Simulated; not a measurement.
# LuH2 (fluorite): zero-pressure volume and bulk modulus with PBE + D3(BJ)

What volume and stiffness does PBE + D3(BJ) give for LuH2 (fluorite)?

Program: an electronic-structure code. Level of theory: DFT PBE + D3(BJ), scalar-relativistic, plane waves, PAW. These are calculated values, not measurements.

**Measured values to compare with.**

“Stabilization of High‐Pressure Phase of Face‐Centered Cubic Lutetium Trihydride at Ambient Conditions”, 2024, pmc:11304239 reports, for a powder of LuH2: lattice constant a 5.036 ± 0.001 Å.

How close the calculation comes is told below.

## 1. The system as given

The structure is cubic, space group Fm-3m (No. 225). Conventional cell: a = 5.033 Å, b = 5.033 Å, c = 5.033 Å, α = 90.00°, β = 90.00°, γ = 90.00°. Lu (site symmetry m-3m) is surrounded by 8 H at 2.18 Å. H (site symmetry -43m) has 4 Lu at 2.18 Å as nearest neighbours.

Structure file:

```
CELL_PARAMETERS angstrom
0.00000 2.51650 2.51650
2.51650 0.00000 2.51650
2.51650 2.51650 0.00000
ATOMIC_POSITIONS crystal
Lu 0.00000 0.00000 0.00000
H 0.25000 0.25000 0.25000
H 0.75000 0.75000 0.75000
```

An earlier run on this cell at PBE gave -0.67 GPa at 10.624 Å³/atom (8×8×8 mesh), a metal on this mesh.

## 2. At the given cell

input.yaml reads:

```yaml
crystal:
  lattice:
    - [0.0, 2.5165015071, 2.5165015071]
    - [2.5165015071, 0.0, 2.5165015071]
    - [2.5165015071, 2.5165015071, 0.0]
  atoms:
    - { symbol: Lu, position: [0.0, 0.0, 0.0] }
    - { symbol: H, position: [0.25, 0.25, 0.25] }
    - { symbol: H, position: [0.75, 0.75, 0.75] }
basis:
  ecutwfc: 420
  ecutrho_ratio: 4
kpoints:
  mp_grid: { grid: [8, 8, 8] }
hamiltonian:
  xc: pbe
  dispersion: d3bj
scf:
  occupations: { method: gaussian, width: 0.05 }
output:
  forces: true
  stress: true
  eigenvalues: true
```

Started as:

```sh
$ dft run input.yaml --threads 4 --pin off --max-ram 6144MiB --backend cpu --events-out ev --progress --plain --runs-dir out
```

The log of the run, shortened:

```text
Warning: RAYON_NUM_THREADS=4 ignored (pool sized by the plan → 4); use --threads N
[...]
Pseudopotentials: kind: paw
Pseudopotential: Lu, paw, valence charge 25, recommended cutoff 420 eV (normal), Lu.paw
Pseudopotential: H, paw, valence charge 1, recommended cutoff 420 eV (normal), H.paw
Functional definition: PBE
[...]
Crystal: 3 atoms, lattice volume = 31.873 Å³
Basis set: ecut = 420 eV, 609 PW (Γ), exchange–correlation on 48×48×48 points (8 copies of the dense FFT grid, shifted against one another)
Bands: 18, of which v1, the nominal top of the filled ones, is band 14 counted from 1 (13 counted from 0)
Symmetry: 48 space group operations
Space group: Fm-3m (ITA 225), of the structure as read, at distance tolerance 3.2e-5 Å
k-points: 29 of 512
[...]
SCF iter   1: F=—  HF=-14766.700099 eV  |F-HF|=—  |Δ(HF+E_count)|=         —  Δρ=6.14e-4  dr2=7.22e-5  ethr=1.77e-3  ⟨swp⟩=5.3  Hψ=2986  notcnv=0
[...]
SCF iter   6: F=-14766.698576 eV  HF=-14766.698576 eV  |F-HF|=1.79e-8  |Δ(HF+E_count)|=   2.37e-7  Δρ=1.01e-5  dr2=1.28e-8  ethr=3.70e-10  ⟨swp⟩=8.5  Hψ=3317  notcnv=0
[...]
SCF converged after 6 iterations
Free energy (F): -14766.698576 eV
[...]
E sigma→0 (E₀):  -14766.696958 eV
Entropy (-TS):   -0.003236 eV (-1.079 meV/atom)
Fermi energy:    13.376804 eV
[...]
--- Forces (eV/Å), atoms counted from 1 ---
  atom   1  Lu    -0.00000000     0.00000000    -0.00000000
  atom   2  H     -0.00000000     0.00000000     0.00000000
  atom   3  H     -0.00000000    -0.00000000     0.00000000
[...]
--- Stress (GPa, compression-positive) ---
       -3.650856      -0.000000      -0.000000
       -0.000000      -3.650856       0.000000
        0.000000       0.000000      -3.650856
  P = ⅓ Tr σ = -3.6509 GPa (-36.509 kbar)
--- Band table (eV; the first three rows and the last of 29) ---
  k-point 0: bands = ["-42.8569", "-13.3888", "-13.3888", "-13.3888", "3.9813", "8.0458", "8.3579", "8.3579", "8.3579", "8.4269", "8.4269", "8.4269", "12.6869", "14.7299", "14.7299", "14.7299", "17.5361", "17.5361"]
[...]
```

Wall time 0.45 s (4 threads of Arm Neoverse V1, shared host); peak memory 0.29 GiB.

In short: volume 10.624 Å³/atom, pressure -3.65 GPa, no gap.

## 3. Stepping to 10.366 Å³/atom

input.yaml: that of step 2 with these lines changed.

```diff
@@ -2,5 +2,5 @@
   lattice:
-    - [0.0, 2.5165015071, 2.5165015071]
-    - [2.5165015071, 0.0, 2.5165015071]
-    - [2.5165015071, 2.5165015071, 0.0]
+    - [0.0, 2.4959171837, 2.4959171837]
+    - [2.4959171837, 0.0, 2.4959171837]
+    - [2.4959171837, 2.4959171837, 0.0]
   atoms:
```

Started as:

```sh
$ dft run input.yaml --threads 4 --pin off --max-ram 6144MiB --backend cpu --events-out ev --progress --plain --runs-dir out
```

The log of the run, shortened:

```text
Warning: RAYON_NUM_THREADS=4 ignored (pool sized by the plan → 4); use --threads N
[...]
Pseudopotentials: kind: paw
Pseudopotential: Lu, paw, valence charge 25, recommended cutoff 420 eV (normal), Lu.paw
Pseudopotential: H, paw, valence charge 1, recommended cutoff 420 eV (normal), H.paw
Functional definition: PBE
[...]
Crystal: 3 atoms, lattice volume = 31.097 Å³
Basis set: ecut = 420 eV, 609 PW (Γ), exchange–correlation on 48×48×48 points (8 copies of the dense FFT grid, shifted against one another)
Bands: 18, of which v1, the nominal top of the filled ones, is band 14 counted from 1 (13 counted from 0)
Symmetry: 48 space group operations
Space group: Fm-3m (ITA 225), of the structure as read, at distance tolerance 3.1e-5 Å
k-points: 29 of 512
[...]
SCF iter   1: F=—  HF=-14766.712480 eV  |F-HF|=—  |Δ(HF+E_count)|=         —  Δρ=6.38e-4  dr2=9.69e-5  ethr=1.77e-3  ⟨swp⟩=5.2  Hψ=2944  notcnv=0
[...]
SCF iter   6: F=-14766.711191 eV  HF=-14766.711191 eV  |F-HF|=1.53e-8  |Δ(HF+E_count)|=   3.42e-7  Δρ=1.21e-5  dr2=1.58e-8  ethr=3.70e-10  ⟨swp⟩=8.0  Hψ=3402  notcnv=0
[...]
SCF converged after 6 iterations
Free energy (F): -14766.711191 eV
[...]
E sigma→0 (E₀):  -14766.709561 eV
Entropy (-TS):   -0.003259 eV (-1.086 meV/atom)
Fermi energy:    13.726979 eV
[...]
--- Forces (eV/Å), atoms counted from 1 ---
  atom   1  Lu    -0.00000000     0.00000000     0.00000000
  atom   2  H     -0.00000000     0.00000000     0.00000000
  atom   3  H      0.00000000    -0.00000000    -0.00000000
[...]
--- Stress (GPa, compression-positive) ---
       -1.519284      -0.000000       0.000000
       -0.000000      -1.519284      -0.000000
       -0.000000       0.000000      -1.519284
  P = ⅓ Tr σ = -1.5193 GPa (-15.193 kbar)
--- Band table (eV; the first three rows and the last of 29) ---
  k-point 0: bands = ["-42.4191", "-12.9438", "-12.9438", "-12.9438", "4.2414", "8.4522", "8.7903", "8.7903", "8.7903", "8.8642", "8.8642", "8.8642", "13.1045", "15.1090", "15.1090", "15.1090", "17.9937", "17.9937"]
[...]
```

Wall time 0.45 s (4 threads of Arm Neoverse V1, shared host); peak memory 0.29 GiB.

In short: volume 10.366 Å³/atom, pressure -1.52 GPa, no gap.

## 4. Stepping to 10.201 Å³/atom

input.yaml: that of step 3 with these lines changed.

```diff
@@ -2,5 +2,5 @@
   lattice:
-    - [0.0, 2.4959171837, 2.4959171837]
-    - [2.4959171837, 0.0, 2.4959171837]
-    - [2.4959171837, 2.4959171837, 0.0]
+    - [0.0, 2.4826151919, 2.4826151919]
+    - [2.4826151919, 0.0, 2.4826151919]
+    - [2.4826151919, 2.4826151919, 0.0]
   atoms:
```

Started as:

```sh
$ dft run input.yaml --threads 4 --pin off --max-ram 6144MiB --backend cpu --events-out ev --progress --plain --runs-dir out
```

The log of the run, shortened:

```text
Warning: RAYON_NUM_THREADS=4 ignored (pool sized by the plan → 4); use --threads N
[...]
Pseudopotentials: kind: paw
Pseudopotential: Lu, paw, valence charge 25, recommended cutoff 420 eV (normal), Lu.paw
Pseudopotential: H, paw, valence charge 1, recommended cutoff 420 eV (normal), H.paw
Functional definition: PBE
[...]
Crystal: 3 atoms, lattice volume = 30.603 Å³
Basis set: ecut = 420 eV, 609 PW (Γ), exchange–correlation on 48×48×48 points (8 copies of the dense FFT grid, shifted against one another)
Bands: 18, of which v1, the nominal top of the filled ones, is band 14 counted from 1 (13 counted from 0)
Symmetry: 48 space group operations
Space group: Fm-3m (ITA 225), of the structure as read, at distance tolerance 3.1e-5 Å
k-points: 29 of 512
[...]
SCF iter   1: F=—  HF=-14766.714989 eV  |F-HF|=—  |Δ(HF+E_count)|=         —  Δρ=6.48e-4  dr2=1.09e-4  ethr=1.77e-3  ⟨swp⟩=5.3  Hψ=2988  notcnv=0
[...]
SCF iter   6: F=-14766.713590 eV  HF=-14766.713590 eV  |F-HF|=1.15e-8  |Δ(HF+E_count)|=   2.02e-7  Δρ=9.45e-6  dr2=1.00e-8  ethr=3.70e-10  ⟨swp⟩=7.6  Hψ=3264  notcnv=0
[...]
SCF converged after 6 iterations
Free energy (F): -14766.713590 eV
[...]
E sigma→0 (E₀):  -14766.711953 eV
Entropy (-TS):   -0.003274 eV (-1.091 meV/atom)
Fermi energy:    13.958803 eV
[...]
--- Forces (eV/Å), atoms counted from 1 ---
  atom   1  Lu    -0.00000000     0.00000000    -0.00000000
  atom   2  H     -0.00000000    -0.00000000     0.00000000
  atom   3  H     -0.00000000    -0.00000000     0.00000000
[...]
--- Stress (GPa, compression-positive) ---
       -0.018186       0.000000      -0.000000
        0.000000      -0.018186      -0.000000
        0.000000       0.000000      -0.018186
  P = ⅓ Tr σ = -0.0182 GPa (-0.182 kbar)
--- Band table (eV; the first three rows and the last of 29) ---
  k-point 0: bands = ["-42.1307", "-12.6502", "-12.6502", "-12.6502", "4.4151", "8.7192", "9.0751", "9.0751", "9.0751", "9.1525", "9.1525", "9.1525", "13.3819", "15.3596", "15.3596", "15.3596", "18.2962", "18.2962"]
[...]
```

Run time: 0.45 s. Hardware: 4 threads of Arm Neoverse V1, shared host; peak memory 0.29 GiB.

This gives: volume 10.201 Å³/atom, pressure -0.02 GPa, metallic.

## 5. Volume × 0.98 of the new zero

input.yaml: that of step 4 with these lines changed.

```diff
@@ -2,5 +2,5 @@
   lattice:
-    - [0.0, 2.4826151919, 2.4826151919]
-    - [2.4826151919, 0.0, 2.4826151919]
-    - [2.4826151919, 2.4826151919, 0.0]
+    - [0.0, 2.4659528429, 2.4659528429]
+    - [2.4659528429, 0.0, 2.4659528429]
+    - [2.4659528429, 2.4659528429, 0.0]
   atoms:
```

Started as:

```sh
$ dft run input.yaml --threads 4 --pin off --max-ram 6144MiB --backend cpu --events-out ev --progress --plain --runs-dir out
```

The log of the run, shortened:

```text
Warning: RAYON_NUM_THREADS=4 ignored (pool sized by the plan → 4); use --threads N
[...]
Pseudopotentials: kind: paw
Pseudopotential: Lu, paw, valence charge 25, recommended cutoff 420 eV (normal), Lu.paw
Pseudopotential: H, paw, valence charge 1, recommended cutoff 420 eV (normal), H.paw
Functional definition: PBE
[...]
Crystal: 3 atoms, lattice volume = 29.991 Å³
Basis set: ecut = 420 eV, 561 PW (Γ), exchange–correlation on 48×48×48 points (8 copies of the dense FFT grid, shifted against one another)
Bands: 18, of which v1, the nominal top of the filled ones, is band 14 counted from 1 (13 counted from 0)
Symmetry: 48 space group operations
Space group: Fm-3m (ITA 225), of the structure as read, at distance tolerance 3.1e-5 Å
k-points: 29 of 512
[...]
SCF iter   1: F=—  HF=-14766.711271 eV  |F-HF|=—  |Δ(HF+E_count)|=         —  Δρ=6.62e-4  dr2=1.19e-4  ethr=1.77e-3  ⟨swp⟩=5.3  Hψ=2972  notcnv=0
[...]
SCF iter   6: F=-14766.709835 eV  HF=-14766.709835 eV  |F-HF|=3.12e-9  |Δ(HF+E_count)|=   7.55e-8  Δρ=1.34e-5  dr2=6.34e-8  ethr=3.70e-10  ⟨swp⟩=7.4  Hψ=3103  notcnv=0
[...]
SCF converged after 6 iterations
Free energy (F): -14766.709835 eV
[...]
E sigma→0 (E₀):  -14766.708189 eV
Entropy (-TS):   -0.003292 eV (-1.097 meV/atom)
Fermi energy:    14.255424 eV
[...]
--- Forces (eV/Å), atoms counted from 1 ---
  atom   1  Lu    -0.00000000    -0.00000000     0.00000000
  atom   2  H     -0.00000000    -0.00000000    -0.00000000
  atom   3  H      0.00000000    -0.00000000     0.00000000
[...]
--- Stress (GPa, compression-positive) ---
        2.009455       0.000000      -0.000000
        0.000000       2.009455       0.000000
       -0.000000       0.000000       2.009455
  P = ⅓ Tr σ = 2.0095 GPa (20.095 kbar)
--- Band table (eV; the first three rows and the last of 29) ---
  k-point 0: bands = ["-41.7635", "-12.2755", "-12.2755", "-12.2755", "4.6394", "9.0587", "9.4379", "9.4379", "9.4379", "9.5197", "9.5197", "9.5197", "13.7382", "15.6799", "15.6799", "15.6799", "18.6827", "18.6827"]
[...]
```

It took 0.44 s on 4 threads of Arm Neoverse V1, shared host; peak memory 0.29 GiB.

This gives: volume 9.997 Å³/atom, pressure 2.01 GPa, metallic.

## 6. Volume × 1.02 of the new zero

input.yaml: that of step 5 with these lines changed.

```diff
@@ -2,5 +2,5 @@
   lattice:
-    - [0.0, 2.4659528429, 2.4659528429]
-    - [2.4659528429, 0.0, 2.4659528429]
-    - [2.4659528429, 2.4659528429, 0.0]
+    - [0.0, 2.4990568313, 2.4990568313]
+    - [2.4990568313, 0.0, 2.4990568313]
+    - [2.4990568313, 2.4990568313, 0.0]
   atoms:
```

Started as:

```sh
$ dft run input.yaml --threads 4 --pin off --max-ram 6144MiB --backend cpu --events-out ev --progress --plain --runs-dir out
```

The log of the run, shortened:

```text
Warning: RAYON_NUM_THREADS=4 ignored (pool sized by the plan → 4); use --threads N
[...]
Pseudopotentials: kind: paw
Pseudopotential: Lu, paw, valence charge 25, recommended cutoff 420 eV (normal), Lu.paw
Pseudopotential: H, paw, valence charge 1, recommended cutoff 420 eV (normal), H.paw
Functional definition: PBE
[...]
Crystal: 3 atoms, lattice volume = 31.215 Å³
Basis set: ecut = 420 eV, 609 PW (Γ), exchange–correlation on 48×48×48 points (8 copies of the dense FFT grid, shifted against one another)
Bands: 18, of which v1, the nominal top of the filled ones, is band 14 counted from 1 (13 counted from 0)
Symmetry: 48 space group operations
Space group: Fm-3m (ITA 225), of the structure as read, at distance tolerance 3.1e-5 Å
k-points: 29 of 512
[...]
SCF iter   1: F=—  HF=-14766.711668 eV  |F-HF|=—  |Δ(HF+E_count)|=         —  Δρ=6.32e-4  dr2=9.21e-5  ethr=1.77e-3  ⟨swp⟩=5.2  Hψ=2945  notcnv=0
[...]
SCF iter   6: F=-14766.709910 eV  HF=-14766.709910 eV  |F-HF|=9.51e-9  |Δ(HF+E_count)|=   5.09e-7  Δρ=1.12e-5  dr2=2.04e-8  ethr=3.70e-10  ⟨swp⟩=8.4  Hψ=3393  notcnv=0
[...]
SCF converged after 6 iterations
Free energy (F): -14766.709910 eV
[...]
E sigma→0 (E₀):  -14766.708282 eV
Entropy (-TS):   -0.003256 eV (-1.085 meV/atom)
Fermi energy:    13.672911 eV
[...]
--- Forces (eV/Å), atoms counted from 1 ---
  atom   1  Lu    -0.00000000     0.00000000     0.00000000
  atom   2  H     -0.00000000     0.00000000     0.00000000
  atom   3  H     -0.00000000    -0.00000000    -0.00000000
[...]
--- Stress (GPa, compression-positive) ---
       -1.859031      -0.000000      -0.000000
       -0.000000      -1.859031       0.000000
        0.000000      -0.000000      -1.859031
  P = ⅓ Tr σ = -1.8590 GPa (-18.590 kbar)
--- Band table (eV; the first three rows and the last of 29) ---
  k-point 0: bands = ["-42.4865", "-13.0124", "-13.0124", "-13.0124", "4.2010", "8.3897", "8.7237", "8.7237", "8.7237", "8.7968", "8.7968", "8.7968", "13.0399", "15.0505", "15.0505", "15.0505", "17.9231", "17.9231"]
[...]
```

Wall time 0.46 s (4 threads of Arm Neoverse V1, shared host); peak memory 0.29 GiB.

Result: volume 10.405 Å³/atom, pressure -1.86 GPa, metallic.

## 7. Volume × 0.96 of the new zero

input.yaml: that of step 6 with these lines changed.

```diff
@@ -2,5 +2,5 @@
   lattice:
-    - [0.0, 2.4990568313, 2.4990568313]
-    - [2.4990568313, 0.0, 2.4990568313]
-    - [2.4990568313, 2.4990568313, 0.0]
+    - [0.0, 2.4490622249, 2.4490622249]
+    - [2.4490622249, 0.0, 2.4490622249]
+    - [2.4490622249, 2.4490622249, 0.0]
   atoms:
```

Started as:

```sh
$ dft run input.yaml --threads 4 --pin off --max-ram 6144MiB --backend cpu --events-out ev --progress --plain --runs-dir out
```

The log of the run, shortened:

```text
Warning: RAYON_NUM_THREADS=4 ignored (pool sized by the plan → 4); use --threads N
[...]
Pseudopotentials: kind: paw
Pseudopotential: Lu, paw, valence charge 25, recommended cutoff 420 eV (normal), Lu.paw
Pseudopotential: H, paw, valence charge 1, recommended cutoff 420 eV (normal), H.paw
Functional definition: PBE
[...]
Crystal: 3 atoms, lattice volume = 29.378 Å³
Basis set: ecut = 420 eV, 537 PW (Γ), exchange–correlation on 48×48×48 points (8 copies of the dense FFT grid, shifted against one another)
Bands: 18, of which v1, the nominal top of the filled ones, is band 14 counted from 1 (13 counted from 0)
Symmetry: 48 space group operations
Space group: Fm-3m (ITA 225), of the structure as read, at distance tolerance 3.1e-5 Å
k-points: 29 of 512
[...]
SCF iter   1: F=—  HF=-14766.699685 eV  |F-HF|=—  |Δ(HF+E_count)|=         —  Δρ=7.00e-4  dr2=1.17e-4  ethr=1.77e-3  ⟨swp⟩=5.3  Hψ=2975  notcnv=0
[...]
SCF iter   6: F=-14766.697949 eV  HF=-14766.697949 eV  |F-HF|=1.22e-8  |Δ(HF+E_count)|=   4.87e-7  Δρ=1.33e-5  dr2=1.96e-8  ethr=3.70e-10  ⟨swp⟩=7.9  Hψ=3131  notcnv=0
[...]
SCF converged after 6 iterations
Free energy (F): -14766.697949 eV
[...]
E sigma→0 (E₀):  -14766.696294 eV
Entropy (-TS):   -0.003309 eV (-1.103 meV/atom)
Fermi energy:    14.563540 eV
[...]
--- Forces (eV/Å), atoms counted from 1 ---
  atom   1  Lu    -0.00000000     0.00000000     0.00000000
  atom   2  H     -0.00000000     0.00000000     0.00000000
  atom   3  H     -0.00000000     0.00000000     0.00000000
[...]
--- Stress (GPa, compression-positive) ---
        4.242868      -0.000000      -0.000000
       -0.000000       4.242868       0.000000
       -0.000000      -0.000000       4.242868
  P = ⅓ Tr σ = 4.2429 GPa (42.429 kbar)
--- Band table (eV; the first three rows and the last of 29) ---
  k-point 0: bands = ["-41.3837", "-11.8873", "-11.8873", "-11.8873", "4.8742", "9.4092", "9.8132", "9.8132", "9.8132", "9.8998", "9.8998", "9.8998", "14.1115", "16.0123", "16.0123", "16.0123", "19.0835", "19.0835"]
[...]
```

It took 0.45 s on 4 threads of Arm Neoverse V1, shared host; peak memory 0.29 GiB.

This gives: volume 9.793 Å³/atom, pressure 4.24 GPa, a metal on this mesh.

## 8. Volume × 1.04 of the new zero

input.yaml: that of step 7 with these lines changed.

```diff
@@ -2,5 +2,5 @@
   lattice:
-    - [0.0, 2.4490622249, 2.4490622249]
-    - [2.4490622249, 0.0, 2.4490622249]
-    - [2.4490622249, 2.4490622249, 0.0]
+    - [0.0, 2.5152849277, 2.5152849277]
+    - [2.5152849277, 0.0, 2.5152849277]
+    - [2.5152849277, 2.5152849277, 0.0]
   atoms:
```

Started as:

```sh
$ dft run input.yaml --threads 4 --pin off --max-ram 6144MiB --backend cpu --events-out ev --progress --plain --runs-dir out
```

The log of the run, shortened:

```text
Warning: RAYON_NUM_THREADS=4 ignored (pool sized by the plan → 4); use --threads N
[...]
Pseudopotentials: kind: paw
Pseudopotential: Lu, paw, valence charge 25, recommended cutoff 420 eV (normal), Lu.paw
Pseudopotential: H, paw, valence charge 1, recommended cutoff 420 eV (normal), H.paw
Functional definition: PBE
[...]
Crystal: 3 atoms, lattice volume = 31.827 Å³
Basis set: ecut = 420 eV, 609 PW (Γ), exchange–correlation on 48×48×48 points (8 copies of the dense FFT grid, shifted against one another)
Bands: 18, of which v1, the nominal top of the filled ones, is band 14 counted from 1 (13 counted from 0)
Symmetry: 48 space group operations
Space group: Fm-3m (ITA 225), of the structure as read, at distance tolerance 3.2e-5 Å
k-points: 29 of 512
[...]
SCF iter   1: F=—  HF=-14766.701091 eV  |F-HF|=—  |Δ(HF+E_count)|=         —  Δρ=6.17e-4  dr2=7.28e-5  ethr=1.77e-3  ⟨swp⟩=5.4  Hψ=3000  notcnv=0
[...]
SCF iter   6: F=-14766.699586 eV  HF=-14766.699586 eV  |F-HF|=2.11e-8  |Δ(HF+E_count)|=   7.11e-7  Δρ=1.11e-5  dr2=1.73e-8  ethr=3.70e-10  ⟨swp⟩=8.7  Hψ=3477  notcnv=0
[...]
SCF converged after 6 iterations
Free energy (F): -14766.699586 eV
[...]
E sigma→0 (E₀):  -14766.697967 eV
Entropy (-TS):   -0.003237 eV (-1.079 meV/atom)
Fermi energy:    13.397225 eV
[...]
--- Forces (eV/Å), atoms counted from 1 ---
  atom   1  Lu    -0.00000000     0.00000000     0.00000000
  atom   2  H     -0.00000000    -0.00000000     0.00000000
  atom   3  H     -0.00000000     0.00000000     0.00000000
[...]
--- Stress (GPa, compression-positive) ---
       -3.530803      -0.000000      -0.000000
       -0.000000      -3.530803       0.000000
       -0.000000       0.000000      -3.530803
  P = ⅓ Tr σ = -3.5308 GPa (-35.308 kbar)
--- Band table (eV; the first three rows and the last of 29) ---
  k-point 0: bands = ["-42.8313", "-13.3628", "-13.3628", "-13.3628", "3.9964", "8.0697", "8.3833", "8.3833", "8.3833", "8.4525", "8.4525", "8.4525", "12.7112", "14.7520", "14.7520", "14.7520", "17.5629", "17.5629"]
[...]
```

Run time: 0.46 s. Hardware: 4 threads of Arm Neoverse V1, shared host; peak memory 0.29 GiB.

Read off: volume 10.609 Å³/atom, pressure -3.53 GPa, metallic.

## 9. Energy and pressure against volume

Energies have the smearing extrapolated to zero and count from the lowest point.

```csv
volume (Å³/atom),energy (meV/atom),pressure (GPa)
9.793,5.22,4.24
9.997,1.25,2.01
10.201,0.00,-0.02
10.405,1.22,-1.86
10.609,4.66,-3.53
```

volume (Å³/atom), energy (meV/atom) and a bar:
```
     9.79        5.2 ##############################
    10.00        1.3 #######
    10.20        0.0 
    10.40        1.2 #######
    10.61        4.7 ###########################
```

## 10. What came out

```
         quantity           value
               V0  10.199 Å³/atom
               B0          97 GPa
  gap on the mesh    none (metal)
dispersion energy   -197 meV/atom
      time in all           3.2 s
```

What this shows: PBE + D3(BJ) puts the minimum at 10.20 Å³/atom, -4.0 % from the cell given, which stood at -0.7 GPa under PBE, with a bulk modulus of 97 GPa. Against the measured lattice constant a of LuH2, 5.036 Å (powder; “Stabilization of High‐Pressure Phase of Face‐Centered Cubic Lutetium Trihydride at Ambient Conditions”, 2024, pmc:11304239), the calculated 4.965 Å is off by -1.4 %. 2 values of this kind are on record (5.033 to 5.036 Å); this one was drawn at random, those with a stated uncertainty first. The calculation is for 0 K without zero-point motion. Spin–orbit coupling is left out, though the cell holds Lu; it splits the 4f levels.
